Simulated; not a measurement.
What strain does to CaC₂ (C2/m)

CaC₂ (C2/m) from a database structure, relaxed with r2SCAN in a PAW code. Space group C2/m (No. 12), monoclinic; conventional cell a = 7.167 Å, b = 3.825 Å, c = 7.397 Å, β = 107.0°, 16.16 Å³ an atom. Around Ca lie 9 C at 2.56–2.92 Å; around C lie 1 C at 1.25 Å and 4 Ca at 2.60–2.78 Å; around C lie 1 C at 1.25 Å and 5 Ca at 2.56–2.92 Å.

The axes x, y and z are those of this cell:
```yaml
crystal:
  lattice:
    - [3.58341, -1.91263, -0.00010]
    - [3.58341, 1.91263, -0.00010]
    - [-2.16716, 0.00000, 7.07220]
  atoms:
    - { symbol: Ca, position: [0.79691, 0.79691, 0.75341] }
    - { symbol: Ca, position: [0.20309, 0.20309, 0.24659] }
    - { symbol: C, position: [0.07926, 0.07926, 0.56412] }
    - { symbol: C, position: [0.92074, 0.92074, 0.43588] }
    - { symbol: C, position: [0.45190, 0.45190, 0.05817] }
    - { symbol: C, position: [0.54810, 0.54810, 0.94183] }
```

Unstrained: The PBE gap is indirect, 2.259 eV (k = (0.365, 3/8, -1/4) to L₂), below the direct gap of 2.747 eV at L₂. With r2SCAN the valence top lies at k = (3/8, 3/8, -1/4) and the conduction bottom at L₂, 2.617 eV higher; the smallest vertical gap, at L₂, is 3.109 eV. HSE06 gives an indirect gap of 3.592 eV, from k = (0.365, 3/8, -1/4) to L₂; the least direct gap is 4.143 eV at L₂. Meshes: PBE 8×8×4, r2SCAN 8×8×4, HSE06 4×4×2. Strains are changes of length per length, and xy shears are angles. After each strain the atoms were relaxed again with r2SCAN in this cell and within any symmetry left, so distortions that break it or need a larger cell weren't tested; points keep the names that they have in the unstrained zone. The values are computed, spin-unpolarised, and not measurements.

Changes of the least gap in eV (an overlap counts as a negative gap):
```tsv
strain	volume change (%)	space group	PBE	r2SCAN	HSE06	energy rise, r2SCAN (meV/atom)
xy shear, engineering strain (angle) +0.93 %	0.0	P-1	-0.035	–	-0.038	–
isotropic -2.79 % on every length	-8.1	C2/m	-0.252	–	-0.265	–
uniaxial -1.43 % along z	-1.4	C2/m	-0.089	–	-0.094	–
```

Xy shear, engineering strain (angle) +0.93 %. HSE06: the gap goes from 3.592 to 3.555 eV (-0.038 eV). Stress change with PBE, compression positive: xx +0.01, yy +0.01, zz -0.01, xy +0.04 GPa.

Isotropic -2.79 % on every length. HSE06: the gap goes from 3.592 to 3.327 eV (-0.265 eV). Stress change with PBE, compression positive: xx +6.42, yy +5.26, zz +6.11, xz -0.22 GPa.

Uniaxial -1.43 % along z, other directions held. HSE06: the gap goes from 3.592 to 3.499 eV (-0.094 eV). Stress change with PBE, compression positive: xx +1.04, yy +0.46, zz +1.21, xz +0.04 GPa.

Where an edge lies off the special points, it is a point of the mesh or the k point where a search put PBE's edge or least direct gap, reused for the other functionals, whose own edges may lie a little apart.

Coordinates of k points refer to the reciprocal vectors of the primitive cell of the runs.

The meshes of the hybrids are coarse, so their gaps aren't converged to the digits shown.

Wall-clock times with 6 atoms in the input: PBE single point (4 runs), 2.7 to 4.3 s each; r2SCAN single point, 7.2 s; HSE06 single point (4 runs), 27 to 38 s each. They ran on 4 threads of Arm Neoverse V2. Launch command: `dft run input.yaml --threads 4 --pin off --max-ram 4608MiB --backend cpu --events-out ev --progress --plain --runs-dir out`. Each time covers all that its run computed. The hosts were shared, so the times are rough. The program was a development build.
